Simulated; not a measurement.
# Trial inputs on CaGe2

All trials start from this input:

```yaml
crystal:
  lattice:
    - [1.9876862757, 1.1475912063, 5.24761059]
    - [-1.9876862757, 1.1475912063, 5.24761059]
    - [0.0, -2.2951824126, 5.24761059]
  atoms:
    - { symbol: Ca, position: [0.0, 0.0, 0.0] }
    - { symbol: Ge, position: [0.798524, 0.798524, 0.798524] }
    - { symbol: Ge, position: [0.201476, 0.201476, 0.201476] }
basis:
  ecutwfc: 420
kpoints:
  mp_grid: { grid: [6, 6, 6] }
hamiltonian:
  xc: pbe
scf:
  occupations: { method: gaussian, width: 0.1 }
output:
  forces: true
  stress: true
  eigenvalues: true
```

Command:

```bash
dft run input.yaml --threads 1 --pin off --max-ram 1331MiB --backend cpu --events-out ev --progress --plain --runs-dir out
```

The run converges in 8 SCF iterations on 32 irreducible k-points: pressure 1.34 GPa, largest force 0.196 eV/Å, no gap.

The inputs are trials, many of them unsound on purpose. Their numbers show the effect of the settings and aren't properties of the material. Each trial's input is given as a difference from the reference's; energies are extrapolated to zero smearing where there is one, and pressure is positive in compression. Charged cells sit in a uniform background, and their pressures hang on that convention.

**Question.** Trial 1:

```diff
 hamiltonian:
-  xc: pbe
+  xc: blyp
 scf:
-  occupations: { method: gaussian, width: 0.1 }
+  occupations: { method: cold, width: "0.02 Ry" }
```

What happens?

**Answer.** The run converges in 8 SCF iterations on 32 irreducible k-points: pressure 3.94 GPa, largest force 0.346 eV/Å, no gap. Forces of BLYP on these PAW sets can be off by 10 %.

**Question.** Trial 2 (origin moved):

```diff
 crystal:
   atoms:
-    - { symbol: Ca, position: [0.0, 0.0, 0.0] }
-    - { symbol: Ge, position: [0.798524, 0.798524, 0.798524] }
-    - { symbol: Ge, position: [0.201476, 0.201476, 0.201476] }
+    - { symbol: Ca, position: [0.986, 0.627, 0.299] }
+    - { symbol: Ge, position: [1.784524, 1.425524, 1.097524] }
+    - { symbol: Ge, position: [1.187476, 0.828476, 0.500476] }
 basis:
-  ecutwfc: 420
+  ecutwfc: 170
 scf:
+  n_extra_bands: 5
+  mixing: { algorithm: msr1, beta: 0.2, ndim: 1, globalisation: backtrack }
+  initial_density: { chi_scale: 0, normalization: atom }
+  max_iter: 80
+  convergence: { dr2_threshold: "1e-7 eV" }
```

What happens?

**Answer.** The program refuses the input:

```text
Error: inconsistent input (scf.mixing.globalisation, scf.mixing.algorithm): a globalisation arm cannot compose with algorithm: msr1 — msr1 already controls and certifies its own steps through its trust region, and a second step-length controller rescaling those steps invalidates its predictive record …
```

Next try, with these keys changed back:

```diff
 scf:
-  mixing: { algorithm: msr1, beta: 0.2, ndim: 1, globalisation: backtrack }
-  initial_density: { chi_scale: 0, normalization: atom }
```

The run converges in 8 SCF iterations on 32 irreducible k-points: energy 17.23 eV per atom above the reference, pressure -0.66 GPa (unreliable at so low a cutoff), largest force 0.012 eV/Å (unreliable too). It warns that the cutoff lies under the recommended one, 420 eV for these potentials; that the SCF threshold is loose for the stress.

**Question.** Trial 3:

```diff
 crystal:
   atoms:
-    - { symbol: Ca, position: [0.0, 0.0, 0.0] }
+    - { symbol: Ca, position: [0.0, 0.0] }
 hamiltonian:
-  xc: pbe
+  xc: lda
+  dispersion: d4
 scf:
-  occupations: { method: gaussian, width: 0.1 }
+  occupations: { method: fermi_dirac, width: "0.02 Ry" }
+  max_iter: 57
```

What happens?

**Answer.** The program refuses the input:

```text
Error: YAML parse error: error: line 7 column 21: invalid length 2, expected an array of length 3
```

Next try, with these keys changed back:

```diff
 crystal:
   atoms:
-    - { symbol: Ca, position: [0.0, 0.0] }
+    - { symbol: Ca, position: [0.0, 0.0, 0.0] }
```

The run converges in 8 SCF iterations on 32 irreducible k-points: pressure -4.63 GPa, largest force 0.014 eV/Å, no gap. It warns that the dispersion damping is borrowed from another functional.

**Question.** Trial 4:

```diff
+total_charge: 0.1
 basis:
-  ecutwfc: 420
+  ecutwfc: 570
 kpoints:
-  mp_grid: { grid: [6, 6, 6] }
+  mp_grid: { kspacing: 0.76 }
 scf:
-  occupations: { method: gaussian, width: 0.1 }
+  occupations: { method: gaussian, width: 0.01 }
+  convergence: { dr2_threshold: "1e-5 eV" }
 output:
-  forces: true
+  forces: false
```

What does the program give?

**Answer.** The run converges in 6 SCF iterations on 6 irreducible k-points: pressure 2.74 GPa (with the neutralising background of the charged cell), no gap. It warns that the SCF threshold is loose for the stress.

**Question.** Trial 5:

```diff
 kpoints:
-  mp_grid: { grid: [6, 6, 6] }
+  mp_grid: { grid: [2, 6, 5], shift: [0.25, 0.25, 0.25] }
```

How does this run end?

**Answer.** The run converges in 8 SCF iterations on 60 irreducible k-points: energy 15.0 meV per atom below the reference, pressure 1.28 GPa, largest force 0.184 eV/Å, no gap. It warns that the mesh lowers the symmetry.

**Question.** Trial 6:

```diff
 basis:
-  ecutwfc: 420
+  ecutwfc: "27 Ry"
+  precision: f64
 kpoints:
-  mp_grid: { grid: [6, 6, 6] }
+  mp_grid: { grid: [6, 4, 1], shift: [0.5, 0.5, 0.5] }
 hamiltonian:
-  xc: pbe
+  xc: pw92
```

How does this run end?

**Answer.** The run converges in 7 SCF iterations on 12 irreducible k-points: pressure -3.21 GPa, largest force 0.415 eV/Å, no gap. It warns that the cutoff lies under the recommended one, 420 eV for these potentials; that the mesh lowers the symmetry.

**Question.** Trial 7:

```diff
+total_charge: -0.5
```

How does this run end?

**Answer.** The run converges in 8 SCF iterations on 32 irreducible k-points: pressure -2.96 GPa (with the neutralising background of the charged cell), largest force 0.437 eV/Å, no gap.

**Question.** Trial 8:

```diff
 basis:
-  ecutwfc: 420
+  ecutwfc: "25 Ry"
+accuracy: low
```

What does the program give?

**Answer.** The run converges in 7 SCF iterations on 32 irreducible k-points: energy 10.7 meV per atom above the reference, pressure 1.37 GPa, largest force 0.200 eV/Å, no gap. It warns that the cutoff lies under the recommended one, 420 eV for these potentials.

**Question.** Trial 9:

```diff
 kpoints:
-  mp_grid: { grid: [6, 6, 6] }
+  mp_grid: { grid: [1, 2, 7] }
 scf:
-  occupations: { method: gaussian, width: 0.1 }
+  occupations: { method: fermi_dirac, width: "0.02 Ry" }
```

What happens?

**Answer.** The run converges in 7 SCF iterations on 8 irreducible k-points: energy 76.2 meV per atom above the reference, pressure 1.60 GPa, largest force 0.596 eV/Å. It warns that the mesh lowers the symmetry.

**Question.** Trial 10:

```diff
 scf:
+  max_iter: 8
+  convergence: { dr2_threshold: "1e-22 eV" }
```

How does this run end?

**Answer.** The run stops unconverged after 8 SCF iterations:

```text
Error: did not converge after 8 iterations: dr2 = 1.63e-8 (threshold 1.00e-22), under the density mixer `msr1`, which `scf.mixing.algorithm: auto` chose by the deck's other keys (type `scf.mixing.algorithm: msr1` to keep it); raise `scf.max_iter`, which need not help a stalled SCF …
```

**Question.** Trial 11:

```diff
 basis:
-  ecutwfc: 420
+  ecutwfc: high
 kpoints:
-  mp_grid: { grid: [6, 6, 6] }
+  mp_grid: { grid: [5, 1, 5] }
 hamiltonian:
+  dispersion: d3bj
+  pseudopotentials: { kind: nc }
 scf:
+  eigensolver: { mixed_precision: false }
+  max_iter: 54
```

What happens?

**Answer.** The program refuses the input:

```text
Error: YAML parse error: error: line 11 column 12: expected `<number> [<unit>]`, got `high`
```

Next try, with these keys changed back:

```diff
-basis:
-  ecutwfc: high
+basis: {}
```

The run converges in 8 SCF iterations on 9 irreducible k-points: at 1061 eV, the cutoff that these potentials take when none is typed, pressure -0.99 GPa, largest force 0.427 eV/Å, gap on the sampled k-points 0.78 eV (the reference is a metal, so it comes from the sampling or the changed settings). It warns that the mesh lowers the symmetry.

**Question.** Trial 12:

```diff
 basis:
-  ecutwfc: 420
+  ecutwfc: "25 Ry"
 kpoints:
-  mp_grid: { grid: [6, 6, 6] }
+  mp_grid: { grid: [1, 4, 7] }
 scf:
+  algorithm: density_mixing
+  max_iter: 59
```

What happens?

**Answer.** The run converges in 7 SCF iterations on 15 irreducible k-points: energy 5.88 meV per atom above the reference, pressure 1.22 GPa, largest force 0.425 eV/Å, gap on the sampled k-points 0.76 eV (the reference is a metal, so it comes from the sampling or the changed settings). It warns that the cutoff lies under the recommended one, 420 eV for these potentials; that the mesh lowers the symmetry.

Cost: 13 of the runs behind this (inputs of 3 atoms; 1 unconverged or failed) lasted 2.3 to 9.9 s of wall time each (median 5.5 s), on one thread (processor not recorded). Among them: LDA single point, 2.3 s; PBE single point (8 runs), 2.3 to 9.9 s each; LDA+D4 single point, 5.5 s; PBE+D3(BJ) single point, 6.3 s; BLYP single point, 6.4 s. This isn't a like-for-like benchmark. The program was a development build.
